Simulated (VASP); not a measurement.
# GaSb (P6_3mc) in VASP: further runs

The runs below take GaSb through single point, with PBEsol.

All numbers are computed with VASP 6.6.1; they aren't measurements. Logs are shortened: lines on timing, memory, paths and dates and some standing lists are left out, and cuts for length are marked.

**1. Starting point**

The structure is hexagonal, space group P6_3mc (No. 186). Conventional cell: a = 4.262 Å, b = 4.262 Å, c = 7.037 Å, α = 90.00°, β = 90.00°, γ = 120.00°. Around Ga (site symmetry 3m) lie 4 Sb at 2.62 to 2.63 Å. Around Sb (site symmetry 3m) lie 4 Ga at 2.62 to 2.63 Å.

Measurements of this composition are mostly on another form, of space group No. 216.

**2. Single point, PBEsol**

File INCAR:

```
SYSTEM = GaSb
PREC     = Accurate       ! precision mode
ENCUT    = 520            ! plane-wave cutoff, eV
EDIFF    = 1E-7           ! SCF threshold, eV
ISMEAR   = 0              ! smearing method
SIGMA    = 0.01           ! smearing width, eV
LREAL    = .FALSE.        ! projectors in reciprocal space
LASPH    = .TRUE.         ! aspherical terms in the spheres
NELM     = 100            ! most SCF steps
ALGO     = Normal         ! electronic algorithm
ISIF     = 2              ! what is computed and relaxed
LWAVE    = .FALSE.        ! write WAVECAR
LCHARG   = .TRUE.         ! write CHGCAR
GGA      = PS             ! functional
LELF     = .TRUE.         ! ELF
LVHAR    = .TRUE.       
NBANDS   = 26             ! bands
```

File KPOINTS:

```
Automatic mesh
0
G
  5 5 3
  0 0 0
```

File POSCAR:

```
GaSb
1.0
    4.2621264501      0.0000000000      0.0000000000
   -2.1310637183      3.6911095712      0.0000000000
    0.0000000000      0.0000000000      7.0365617635
Ga Sb
2 2
Direct
    0.6666666667      0.3333333333      0.5006830000
    0.3333333333      0.6666666667      0.0006830000
    0.6666666667      0.3333333333      0.8742170000
    0.3333333333      0.6666666667      0.3742170000
```

Potentials or basis: VASP PAW PBE potentials, release 64 (Ga_d, Sb).

Command:

```sh
cat potpaw_PBE.64/Ga_d/POTCAR potpaw_PBE.64/Sb/POTCAR > POTCAR
mpirun -np 1 vasp_std > vasp.out
```

OUTCAR:

```text
SYSTEM = GaSb
   PREC = Accurate
   ENCUT = 520
   EDIFF = 1E-7
   ISMEAR = 0
   LREAL = .FALSE.
   LASPH = .TRUE.
   NELM = 100
   ISIF = 2
   GGA = PS

 ion  position               nearest neighbor table
   1  0.667  0.333  0.501-   4 2.62   4 2.62   4 2.62   3 2.63
   2  0.333  0.667  0.001-   3 2.62   3 2.62   3 2.62   4 2.63
   3  0.667  0.333  0.874-   2 2.62   2 2.62   2 2.62   1 2.63
   4  0.333  0.667  0.374-   1 2.62   1 2.62   1 2.62   2 2.63

  LATTYP: Found a hexagonal cell.
 ALAT       =     4.2621264501
 C/A-ratio  =     1.6509509621

  Lattice vectors:

 A1 = (   4.2621264501,   0.0000000000,   0.0000000000)
 A2 = (  -2.1310637183,   3.6911095712,   0.0000000000)
 A3 = (   0.0000000000,   0.0000000000,   7.0365617635)

Analysis of symmetry for initial positions (statically):
=====================================================================
 Subroutine PRICEL returns:
 Original cell was already a primitive cell.

 Routine SETGRP: Setting up the symmetry group for a
 hexagonal supercell.

 Subroutine GETGRP returns: Found 12 space group operations
 (whereof  6 operations were pure point group operations)
 out of a pool of 24 trial point group operations.

The static configuration has the point symmetry C_3v.
 The point group associated with its full space group is C_6v.

Analysis of symmetry for dynamics (positions and initial velocities):
=====================================================================
 Subroutine PRICEL returns:
 Original cell was already a primitive cell.

 Routine SETGRP: Setting up the symmetry group for a
 hexagonal supercell.

 Subroutine GETGRP returns: Found 12 space group operations
 (whereof  6 operations were pure point group operations)
 out of a pool of 24 trial point group operations.

The dynamic configuration has the point symmetry C_3v.
 The point group associated with its full space group is C_6v.

 Subroutine INISYM returns: Found 12 space group operations
 (whereof  6 operations are pure point group operations),
 and found     1 'primitive' translations

----------------------------------------------------------------------------------------

                                     Primitive cell

  volume of cell :     110.6990

  direct lattice vectors                    reciprocal lattice vectors
     4.262126450  0.000000000  0.000000000     0.234624667  0.135460654  0.000000000
    -2.131063718  3.691109571  0.000000000     0.000000000  0.270921245  0.000000000
     0.000000000  0.000000000  7.036561763     0.000000000  0.000000000  0.142114861

  length of vectors
     4.262126450  4.262126516  7.036561763     0.270921249  0.270921245  0.142114861

  position of ions in fractional coordinates (direct lattice)
     0.666666667  0.333333333  0.500683000
     0.333333333  0.666666667  0.000683000
     0.666666667  0.333333333  0.874217000
     0.333333333  0.666666667  0.374217000

  ion indices of the primitive-cell ions
   primitive index   ion index
                 1           1
                 2           2
                 3           3
                 4           4

----------------------------------------------------------------------------------------

 KPOINTS: Automatic mesh

Automatic generation of k-mesh.
 Grid dimensions read from file:
 generate k-points for:    5    5    3

 Generating k-lattice:

  Cartesian coordinates                     Fractional coordinates (reciprocal lattice)
     0.046924933  0.027092131  0.000000000     0.200000000  0.000000000  0.000000000
     0.000000000  0.054184249  0.000000000     0.000000000  0.200000000  0.000000000
     0.000000000  0.000000000  0.047371620     0.000000000  0.000000000  0.333333333

  Length of vectors
     0.054184250  0.054184249  0.047371620

  Shift w.r.t. Gamma in fractional coordinates (k-lattice)
     0.000000000  0.000000000  0.000000000

 Subroutine IBZKPT returns following result:
 ===========================================

 Found     10 irreducible k-points:

 Following reciprocal coordinates:
            Coordinates               Weight
  0.000000  0.000000  0.000000      1.000000
  0.200000  0.000000  0.000000      6.000000
  0.400000  0.000000  0.000000      6.000000
  0.200000  0.200000  0.000000      6.000000
  0.400000  0.200000  0.000000      6.000000
  0.000000  0.000000  0.333333      2.000000
  0.200000  0.000000  0.333333     12.000000
  0.400000  0.000000  0.333333     12.000000
  0.200000  0.200000  0.333333     12.000000
  0.400000  0.200000  0.333333     12.000000
   k-points           NKPTS =     10   k-points in BZ     NKDIM =     10   number of bands    NBANDS=     26
   number of dos      NEDOS =    301   number of ions     NIONS =      4
   total plane-waves  NPLWV =  55296
   dimension x,y,z NGX =    32 NGY =   32 NGZ =   54
   dimension x,y,z NGXF=    64 NGYF=   64 NGZF=  108
   ions per type =               2   2
   NGX,Y,Z   is equivalent  to a cutoff of  12.48, 12.48, 12.76 a.u.
   NGXF,Y,Z  is equivalent  to a cutoff of  24.96, 24.96, 25.52 a.u.
 SYSTEM =  GaSb
   PREC   = accura    normal or accurate (medium, high low for compatibility)
   ISTART =      0    job   : 0-new  1-cont  2-samecut
   ICHARG =      2    charge: 1-file 2-atom 10-const
   ISPIN  =      1    spin polarized calculation?
   LNONCOLLINEAR =      F non collinear calculations
   LSORBIT =      F    spin-orbit coupling
   LASPH  =      T    aspherical Exc in radial PAW
   ENCUT  =  520.0 eV  38.22 Ry    6.18 a.u.   7.92  7.92 13.08*2*pi/ulx,y,z
   NELM   =    100;   NELMIN=  2; NELMDL= -5     # of ELM steps
   EDIFF  = 0.1E-06   stopping-criterion for ELM
   LREAL  =      F    real-space projection
   EDIFFG = 0.1E-05   stopping-criterion for IOM
   NSW    =      0    number of steps for IOM
   IBRION =     -1    ionic relax: 0-MD 1-quasi-New 2-CG
   NFREE  =      0    steps in history (QN), initial steepest desc. (CG)
   ISIF   =      2    stress and relaxation
   ISYM   =      2    0-nonsym 1-usesym 2-fastsym
   POTIM  = 0.5000    time-step for ionic-motion
   TEBEG  =    0.0;   TEEND  =   0.0 temperature during run
   PSTRESS=    0.0 pullay stress
   NELECT =      36.0000    total number of electrons
   NUPDOWN=      -1.0000    fix difference up-down
   EMIN   =  10.00;   EMAX   =-10.00  energy-range for DOS
   EFERMI =   0.00;   METHOD = LEGACY
   ISMEAR =     0;   SIGMA  =   0.01  broadening in eV -4-tet -1-fermi 0-gaus
   EFERMI_NEDOS =   21; number of points for ismear=-14 and -15
   IALGO  =     38    algorithm
   IMIX   =      4    mixing-type and parameters
     AMIX     =   0.40;   BMIX     =  1.00
     AMIX_MAG =   1.60;   BMIX_MAG =  1.00
  volume/ion in A,a.u.               =      27.67       186.76
  Fermi-wavevector in a.u.,A,eV,Ry     =   1.125800  2.127453 17.244359  1.267425
  Thomas-Fermi vector in A             =   2.262478
   LORBIT       =      0    0 simple, 1 ext, 2 COOP (PROOUT), +10 PAW based schemes
   GGA     = PS    functional components
   LHFCALC =     F    Hartree Fock is set to
   AEXX    =    0.0000 exact exchange contribution
   IVDW    =     0    specifies the selected vdW correction
   LEPSILON=     F    determine dielectric tensor
   LRPA    =     F    only Hartree local field effects (RPA)
 non-spin polarized calculation
 Gauss-broadening in eV      SIGMA  =   0.01
  energy-cutoff  :      520.00
  volume of cell :      110.70
 maximum number of plane-waves:      2998
 NGX is ok and might be reduce to    32
   NGX = 15   NGY = 15   NGZ = 27

 number of electron      35.9999999 magnetization

 Free energy of the ion-electron system (eV)
  ---------------------------------------------------
  ext. energy  EPLUGINS =         0.00000000
  ---------------------------------------------------
  free energy    TOTEN  =       -16.15458836 eV

  energy without entropy =      -16.15458836  energy(sigma->0) =      -16.15458836

 E-fermi :   5.2875     XC(G=0):  -9.4020

 val. band max:        5.2137589141   @ k =   0.0000   0.0000   0.0000
 cond. band min:       5.3418959534   @ k =   0.0000   0.0000   0.0000
 fundamental gap:      0.1281370393
 Fermi energy:         5.2875493629

 k-point     1 :       0.0000    0.0000    0.0000
  band No.  band energies     occupation
      1     -10.0291      2.00000
      2      -9.9975      2.00000
      3      -9.9926      2.00000
      4      -9.9926      2.00000
      5      -9.9834      2.00000
      6      -9.9834      2.00000
[... 18 lines left out ...]
     25       9.5838      0.00000
     26      10.5979      0.00000

 k-point     2 :       0.2000    0.0000    0.0000
  band No.  band energies     occupation
      1     -10.0354      2.00000
      2     -10.0056      2.00000
      3      -9.9924      2.00000
      4      -9.9884      2.00000
      5      -9.9782      2.00000
      6      -9.9779      2.00000
[... 18 lines left out ...]
     25      10.4898      0.00000
     26      10.9535      0.00000

 k-point     3 :       0.4000    0.0000    0.0000
  band No.  band energies     occupation
      1     -10.0444      2.00000
      2     -10.0259      2.00000
      3      -9.9854      2.00000
      4      -9.9830      2.00000
      5      -9.9701      2.00000
      6      -9.9698      2.00000
[... 18 lines left out ...]
     25      11.6247      0.00000
     26      12.6471      0.00000

 k-point     4 :       0.2000    0.2000    0.0000
  band No.  band energies     occupation
      1     -10.0411      2.00000
      2     -10.0216      2.00000
      3      -9.9853      2.00000
      4      -9.9852      2.00000
      5      -9.9731      2.00000
      6      -9.9718      2.00000
[... 18 lines left out ...]
     25      10.4212      0.00000
     26      11.9527      0.00000
[... 90 lines left out ...]
      1     -10.0394      2.00000
      2     -10.0301      2.00000
      3      -9.9827      2.00000
      4      -9.9795      2.00000
      5      -9.9751      2.00000
      6      -9.9729      2.00000
[... 18 lines left out ...]
     25      11.9955      0.00000
     26      12.9794      0.00000

 k-point     9 :       0.2000    0.2000    0.3333
  band No.  band energies     occupation
      1     -10.0359      2.00000
      2     -10.0260      2.00000
      3      -9.9833      2.00000
      4      -9.9820      2.00000
      5      -9.9765      2.00000
      6      -9.9747      2.00000
[... 18 lines left out ...]
     25      10.2587      0.00000
     26      11.5754      0.00000

 k-point    10 :       0.4000    0.2000    0.3333
  band No.  band energies     occupation
      1     -10.0389      2.00000
      2     -10.0340      2.00000
      3      -9.9803      2.00000
      4      -9.9790      2.00000
      5      -9.9749      2.00000
      6      -9.9724      2.00000
[... 18 lines left out ...]
     25      11.7110      0.00000
     26      12.6912      0.00000

------------------------ aborting loop because EDIFF is reached ----------------------------------------

  FORCE on cell =-STRESS in cart. coord.  units (eV):
  Direction    XX          YY          ZZ          XY          YZ          ZX
  --------------------------------------------------------------------------------------
  -------------------------------------------------------------------------------------
  Total        1.2960394      1.2960392      1.0156720     -0.0000002      0.0000000      0.0000000
  in kB       18.7579339     18.7579318     14.7000999     -0.0000025      0.0000000      0.0000000
  external PRESSURE =      17.4053219 kB  Pullay stress =       0.0000000 kB

 VOLUME and BASIS-vectors are now :
 -----------------------------------------------------------------------------
  energy-cutoff  :      520.00
  volume of cell :      110.70
      direct lattice vectors                 reciprocal lattice vectors
     4.262126450  0.000000000  0.000000000     0.234624667  0.135460654  0.000000000
    -2.131063718  3.691109571  0.000000000     0.000000000  0.270921245  0.000000000
     0.000000000  0.000000000  7.036561763     0.000000000  0.000000000  0.142114861

 POSITION                                       TOTAL-FORCE (eV/Angst)
 -----------------------------------------------------------------------------------
      2.13106      1.23037      3.52309        -0.000000      0.000000     -0.002601
     -0.00000      2.46074      0.00481         0.000000      0.000000     -0.002601
      2.13106      1.23037      6.15148        -0.000000      0.000000      0.002601
     -0.00000      2.46074      2.63320         0.000000     -0.000000      0.002601
 -----------------------------------------------------------------------------------
    total drift:                               -0.000001     -0.000001      0.001879

  FREE ENERGIE OF THE ION-ELECTRON SYSTEM (eV)
  ---------------------------------------------------
  free  energy   TOTEN  =       -16.1545883613 eV

  energy  without entropy=      -16.1545883613  energy(sigma->0) =      -16.15458836
```

Wall time 20 s (1 thread of AMD EPYC 9R45 (Zen 5), shared host); peak memory 0.19 GiB.

What came out:

| Quantity | Value |
| --- | --- |
| Free energy | -16.1546 eV |
| Pressure | 1.7 GPa |
| Band gap on the k mesh | 0.13 eV, direct |

Forces on the atoms (eV/Å):
```
Ga   0.000  0.000 -0.003
Ga   0.000  0.000 -0.003
Sb   0.000  0.000  0.003
Sb   0.000  0.000  0.003
```

Caveat: the PAW data sets were made with another functional, which shifts forces and pressure a little; spin-orbit coupling is left out, which moves the levels of the heavy elements; an odd mesh through Γ misses points on the zone boundary, where band edges often lie.

**3. Single point, PBEsol**

This run uses another cell than the first one, of 28.25 Å³/atom, 1.021 times its volume.

File INCAR:

```
SYSTEM = GaSb
PREC = Accurate
ENCUT = 520
EDIFF = 1E-6
ISMEAR = 0
SIGMA = 0.01
LREAL = .FALSE.
LASPH = .TRUE.
NELM = 100
ALGO = Fast
ISIF = 2
LWAVE = .FALSE.
LCHARG = .FALSE.
GGA = PS
NBANDS = 26
```

KPOINTS is that of step 2.

File POSCAR:

```
GaSb
1.0
    4.2915213545      0.0000000000      0.0000000000
   -2.1457611739      3.7165663037      0.0000000000
    0.0000000000      0.0000000000      7.0850913092
Ga Sb
2 2
Direct
    0.6666666667      0.3333333333      0.5006830000
    0.3333333333      0.6666666667      0.0006830000
    0.6666666667      0.3333333333      0.8742170000
    0.3333333333      0.6666666667      0.3742170000
```

Potentials or basis: VASP PAW PBE potentials, release 64 (Ga_d, Sb).

Command:

```sh
cat potpaw_PBE.64/Ga_d/POTCAR potpaw_PBE.64/Sb/POTCAR > POTCAR
mpirun -np 1 vasp_std > vasp.out
```

OUTCAR:

```text
SYSTEM = GaSb
   PREC = Accurate
   ENCUT = 520
   EDIFF = 1E-6
   ISMEAR = 0
   LREAL = .FALSE.
   LASPH = .TRUE.
   NELM = 100
   ISIF = 2
   GGA = PS

 ion  position               nearest neighbor table
   1  0.667  0.333  0.501-   4 2.63   4 2.63   4 2.63   3 2.65
   2  0.333  0.667  0.001-   3 2.63   3 2.63   3 2.63   4 2.65
   3  0.667  0.333  0.874-   2 2.63   2 2.63   2 2.63   1 2.65
   4  0.333  0.667  0.374-   1 2.63   1 2.63   1 2.63   2 2.65

  LATTYP: Found a hexagonal cell.
 ALAT       =     4.2915213545
 C/A-ratio  =     1.6509509621

  Lattice vectors:

 A1 = (   4.2915213545,   0.0000000000,   0.0000000000)
 A2 = (  -2.1457611739,   3.7165663037,   0.0000000000)
 A3 = (   0.0000000000,   0.0000000000,   7.0850913092)

Analysis of symmetry for initial positions (statically):
=====================================================================
 Subroutine PRICEL returns:
 Original cell was already a primitive cell.

 Routine SETGRP: Setting up the symmetry group for a
 hexagonal supercell.

 Subroutine GETGRP returns: Found 12 space group operations
 (whereof  6 operations were pure point group operations)
 out of a pool of 24 trial point group operations.

[... 157 lines left out ...]

 val. band max:        4.9940035088   @ k =   0.0000   0.0000   0.0000
 cond. band min:       5.0631409677   @ k =   0.0000   0.0000   0.0000
 fundamental gap:      0.0691374589
 Fermi energy:         5.0290556307

 k-point     1 :       0.0000    0.0000    0.0000
  band No.  band energies     occupation
      1     -10.1987      2.00000
      2     -10.1698      2.00000
      3     -10.1649      2.00000
      4     -10.1649      2.00000
      5     -10.1563      2.00000
      6     -10.1563      2.00000
[... 279 lines left out ...]
     25      11.4040      0.00000
     26      12.5208      0.00000

------------------------ aborting loop because EDIFF is reached ----------------------------------------

  FORCE on cell =-STRESS in cart. coord.  units (eV):
  Direction    XX          YY          ZZ          XY          YZ          ZX
  --------------------------------------------------------------------------------------
  -------------------------------------------------------------------------------------
  Total        0.4754080      0.4754080      0.2107719     -0.0000001      0.0000000      0.0000000
  in kB        6.7402884      6.7402877      2.9883039     -0.0000009      0.0000000      0.0000000
  external PRESSURE =       5.4896267 kB  Pullay stress =       0.0000000 kB

 VOLUME and BASIS-vectors are now :
 -----------------------------------------------------------------------------
  energy-cutoff  :      520.00
  volume of cell :      113.01
      direct lattice vectors                 reciprocal lattice vectors
     4.291521355  0.000000000  0.000000000     0.233017599  0.134532812  0.000000000
    -2.145761174  3.716566304  0.000000000     0.000000000  0.269065562  0.000000000
     0.000000000  0.000000000  7.085091309     0.000000000  0.000000000  0.141141441

 POSITION                                       TOTAL-FORCE (eV/Angst)
 -----------------------------------------------------------------------------------
      2.14576      1.23886      3.54738        -0.000000      0.000000     -0.010595
     -0.00000      2.47771      0.00484         0.000000     -0.000000     -0.010595
      2.14576      1.23886      6.19391         0.000000      0.000000      0.010595
     -0.00000      2.47771      2.65136        -0.000000      0.000000      0.010595
 -----------------------------------------------------------------------------------
    total drift:                               -0.000001     -0.000001      0.000520

  FREE ENERGIE OF THE ION-ELECTRON SYSTEM (eV)
  ---------------------------------------------------
  free  energy   TOTEN  =       -16.1709613827 eV

  energy  without entropy=      -16.1709613813  energy(sigma->0) =      -16.17096138
```

stdout:

```text
POSCAR found type information on POSCAR GaSb
 POSCAR found :  2 types and       4 ions
 scaLAPACK will be used
 -----------------------------------------------------------------------------
|                                                                             |
|                                                                             |
|     You enforced a specific xc type in the INCAR file but a different       |
|     I HOPE YOU KNOW WHAT YOU ARE DOING!                                     |
|                                                                             |
 -----------------------------------------------------------------------------

 LDA part: xc-table for (Slater+PW92), standard interpolation
 POSCAR, INCAR and KPOINTS ok, starting setup
 FFT: planning ... GRIDC
 FFT: planning ... GRID_SOFT
 FFT: planning ... GRID
 WAVECAR not read
 entering main loop
```

Run time: 20 s. Hardware: 1 thread of AMD EPYC 9R45 (Zen 5), shared host; peak memory 0.19 GiB.

What came out:

* Free energy: -16.1710 eV
* Pressure: 0.5 GPa
* Largest force: 0.011 eV/Å
* Band gap on the k mesh: 0.07 eV, direct

Forces in eV/Å, atoms in the order of the input:
```
Ga   0.000  0.000 -0.011
Ga   0.000  0.000 -0.011
Sb   0.000  0.000  0.011
Sb   0.000  0.000  0.011
```

Caveat: the PAW data sets were made with another functional, which shifts forces and pressure a little; spin-orbit coupling is left out, which moves the levels of the heavy elements; an odd mesh through Γ misses points on the zone boundary, where band edges often lie.
